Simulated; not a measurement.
## MgCl2 under strain

Theory: DFT PBE, scalar-relativistic, plane waves, PAW. Settings: 420 eV cutoff, 9×9×4 k-mesh, Gaussian smearing of 0.02 eV, no spin polarisation.

The relaxed crystal:

```
CELL_PARAMETERS angstrom
3.67485 0.00000 0.00000
-1.83743 3.18252 0.00000
0.00000 0.00000 6.79984
ATOMIC_POSITIONS crystal
Mg 0.00000 0.00000 0.00000
Cl 0.33333 0.66667 0.20186
Cl 0.66667 0.33333 0.79814
```

Deformation: biaxial strain in the a-b plane, with the length and tilt of c and the atoms relaxed, all within the symmetry that the strain leaves. Energies are extrapolated to zero smearing. Gaps are Kohn–Sham gaps over the whole zone.

```tsv
strain (%)	ΔE (meV/atom)	a (Å)	b (Å)	c (Å)	gap (eV)
-6.0	48.6	3.454	3.454	7.045	5.84
-4.0	20.5	3.528	3.528	6.963	5.84
-2.0	4.9	3.601	3.601	6.887	5.78
+0.0	0.0	3.675	3.675	6.800	5.66
+2.0	4.5	3.748	3.748	6.718	5.40
+4.0	17.1	3.822	3.822	6.636	5.15
+6.0	36.8	3.895	3.895	6.554	4.90
```

Q: What stiffness (1/V) d²E/dε² at zero strain does a cubic fit over all points give?

A: A cubic fit gives (1/V) d²E/dε² = 144 GPa at zero strain (twice the biaxial modulus).

Q: How does the free axis c answer a small strain?

A: Between the innermost points its strain is -0.62 times the applied one.

Q: How fast does the gap move with strain on either side?

A: -60 meV per percent on the compressed side and -130 meV per percent on the stretched side; it is direct at -2.0 %, indirect at zero and indirect at +2.0 %.

This form isn't the usual stable structure of the compound.

Timing: 14 of the runs behind this (inputs of 3 atoms) took 1.7 to 11 s of wall time each (median 4.2 s), on one thread (processor not recorded). Among them: PBE single point, 1.7 s; PBE cell relaxation (6 runs), 5.4 to 11 s each. The times give a sense of scale, and aren't a controlled comparison. The program was a development build.
